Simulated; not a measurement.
## CdTe: do the settings matter for the field gradients?

Cell: a Materials Project structure (computed, not necessarily an observed phase), atoms as given.

```
Cd Te
1.0
     4.63327    0.00000    0.00000
    -2.31663    4.01253    0.00000
     0.00000    0.00000    7.60243
Cd Te
2 2
Direct
  0.33333 0.66667 0.00036
  0.66667 0.33333 0.50036
  0.33333 0.66667 0.37464
  0.66667 0.33333 0.87464
```

Atoms are numbered from 1 in the order listed; like atoms form one site, named after its first atom.

Reference run. All values are calculated (DFT, PBE, plane waves and PAW, scalar-relativistic, 420 eV cutoff, Γ-centred 7×7×4 k-points, Fermi–Dirac smearing 0.02 eV), not measured.

Task: The input is changed as follows: `basis.ecutwfc`: not typed → 14.7 Ry; `scf.mixing.algorithm`: not typed → msr1; `scf.mixing.beta`: not typed → 0.9; `scf.mixing.ndim`: not typed → 8. What happens to V_zz (10²¹ V/m²) and η?

Result: 

```
site  atom  V_zz reference  η reference  V_zz changed  η changed
  Cd     1           0.083         0.00         -0.16       0.00
  Te     3            0.90         0.00          0.92       0.00
```

The largest change of V_zz is on Cd, from 0.083 to -0.16. In per cent, |V_zz| changes by +2 on Te (all sites that start above 0.5). V_zz changes sign on Cd (same axis). SCF iterations: 7 and 8. New warnings: cutoff below recommended. In the changed run the cutoff of 200 eV lies below the one recommended for these PAW files, so its values aren't converged ones.

On the reference run: Without spin–orbit coupling the gradients at and beside Te can be off by some per cent, at some sites by more. With a gap of 0.7 eV on this mesh, small gradients can still move by 0.1 × 10²¹ V/m² or more as the k-mesh gets denser.

Time and hardware: of two timed runs behind this (inputs of 4 atoms), the shorter took 6.4 s of wall time and the longer 15 s, on one thread of Arm Neoverse V2. Launch command: `dft run input.yaml --threads 1 --pin off --max-ram 3072MiB --backend cpu --events-out ev --progress --plain --runs-dir out`. The hosts were shared, so the times are rough. The program was a development build.
